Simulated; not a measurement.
## A plane-wave run on Th2TeN2

The input, for the program (plane waves, PAW):

```yaml
crystal:
  lattice:
    - [0.0, 4.135496, 0.0]
    - [4.135496, 0.0, 0.0]
    - [2.067748, 2.067748, -6.573114]
  atoms:
    - { symbol: Th, position: [0.344, 0.344, 0.312] }
    - { symbol: Th, position: [0.656, 0.656, 0.688] }
    - { symbol: Te, position: [0.0, 0.0, 0.0] }
    - { symbol: "N", position: [0.25, 0.75, 0.5] }
    - { symbol: "N", position: [0.75, 0.25, 0.5] }
  symmetry: { tolerance: 0.0003 }
kpoints:
  mp_grid: { grid: [7, 7, 7], shift: [0, 0, 0] }
  band_path:
    path:
      - [0.0, 0.0, 0.0]
      - [0.5, 0.5, 0.5]
      - [0.5, 0.5, 0.25]
      - [0.0, 0.5, 0.0]
      - [0.0, 0.0, 0.0]
      - [0.0, 0.0, -0.5]
      - [0.0, 0.45052077, -0.27473961]
      - [0.0, 0.54947923, 0.27473961]
      - [0.0, 0.0, 0.0]
      - [0.5, 0.5, 0.5]
      - [0.45052077, 0.54947923, 0.5]
    npoints: 6
magnetization:
  spin_polarized: false
scf:
  occupations: { method: fermi_dirac, width: 0.017 }
  lower_state_search: "off"
  max_iter: 200
hamiltonian:
  pseudopotentials: { kind: paw }
  xc: pbe
basis:
  ecutwfc: 420
  fft_grid_basis: typed
output:
  forces: true
  stress: true
  eigenvalues: true
  bader: true
  populations: true
  elf: true
  write_potential: true
  volumetric_format: npy
  dos:
    e_range: [-12, 8]
    de: 0.05
    projected: { site_lists: { "N": ["N"], Te: [Te], Th: [Th] } }
checkpoint:
  read: saved_state
```

The saved state is an earlier solution for the same cell, perhaps on another mesh. 

Excerpt of what it printed:

```
Free energy (F): -34224.0392 eV
Harris-Foulkes:  -34224.0392 eV  (|F-HF|=4.97e-8)
Internal energy: -34224.0392 eV  (E = F + TS)
E sigma→0 (E₀):  -34224.0392 eV
Fermi energy:    12.5610 eV
--- Forces (eV/Å), atoms counted from 1 ---
  atom   1  Th     0.0000     0.0000    -2.6464
  atom   2  Th     0.0000     0.0000     2.6464
  atom   3  Te     0.0000     0.0000     0.0000
  atom   4  N      0.0000     0.0000     0.0000
  atom   5  N      0.0000     0.0000     0.0000
--- Stress (GPa, compression-positive) ---
       -6.3023       0.0000       0.0000
        0.0000      -6.3023       0.0000
        0.0000       0.0000      -5.9891
  P = ⅓ Tr σ = -6.1979 GPa (-61.979 kbar)
--- Löwdin populations: 5 sites ---
  site symbol       q [e]
     0     Th     11.3176
     1     Th     11.3176
     2     Te     16.2919
     3      N      5.4895
     4      N      5.4895
  spilling = 0.0019 (of n_electrons = 50.0000)
--- Bader charges: 5 sites ---
  site symbol  charge [e]  shift [e]
     0     Th      2.2344     0.0006
     1     Th      2.2344     0.0006
     2     Te     -1.1928     0.0000
     3      N     -1.6380     0.0006
     4      N     -1.6380     0.0006
```

Origin: a database entry at a rescaled volume. Caveats: forces this large suggest misplaced atoms in the database entry; atoms or cell far from equilibrium.

Timing: the run behind this (5 atoms in its input) needed 49 s (wall time) on one thread (processor not recorded). The program was a development build.
